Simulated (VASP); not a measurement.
**ZrO2: single point with PBE**

The system is ZrO2.

```
Zr O
1.0
     5.14870    0.00000    0.00000
     0.00000    5.20230    0.00000
    -0.84776    0.00000    5.25516
Zr O
4 8
Direct
  0.27620 0.46030 0.70900
  0.72380 0.96030 0.79100
  0.72380 0.53970 0.29100
  0.27620 0.03970 0.20900
  0.06940 0.16850 0.84630
  0.93060 0.66850 0.65370
  0.93060 0.83150 0.15370
  0.06940 0.33150 0.34630
  0.44900 0.74410 0.97920
  0.55100 0.24410 0.52080
  0.55100 0.25590 0.02080
  0.44900 0.75590 0.47920
```

```json
{
 "Program": "VASP 6.6.1",
 "Task": "single point",
 "Functional": "PBE",
 "Potentials or basis": "VASP PAW PBE potentials, release 64 (Zr_sv, O)",
 "Cutoff": "520 eV",
 "k mesh": "5 × 5 × 5",
 "Occupations": "gaussian, width 0.011 eV",
 "Spin": "no spin polarisation"
}
```

```json
{"Pressure": "5.3 GPa", "Largest force": "0.139 eV/Å", "Band gap on the k mesh": "3.69 eV, indirect (least direct gap 3.74 eV)"}
```

Forces in eV/Å, atoms in the order of the input:
```
Zr   0.017 -0.100  0.094
Zr  -0.017 -0.100 -0.094
Zr  -0.017  0.100 -0.094
Zr   0.017  0.100  0.094
O   -0.049  0.011 -0.079
O    0.049  0.011  0.079
O    0.049 -0.011  0.079
O   -0.049 -0.011 -0.079
O   -0.037 -0.112 -0.027
O    0.037 -0.112  0.027
O    0.037  0.112  0.027
O   -0.037  0.112 -0.027
```

Stress tensor (GPa, compression positive):
```
 5.16  0.00 -0.31
 0.00  5.62  0.00
-0.31  0.00  5.01
```

Levels at points of the mesh, in eV from the valence-band top:
| k point | band 46 | band 47 | band 48 | band 49 | band 50 | band 51 |
| --- | --- | --- | --- | --- | --- | --- |
| (0.00, 0.00, 0.00) | -0.50 | -0.22 | 0.00 | 4.03 | 4.37 | 4.65 |

Run time: 3.3 min on 1 thread of AMD EPYC 9R45 96-Core Processor (Zen 5), with other jobs on the host, peak memory 0.34 GiB.

The gap isn't set beside the measured one, since this odd mesh misses points on the zone boundary.

Caveat: an odd mesh through Γ misses points on the zone boundary, where band edges often lie.
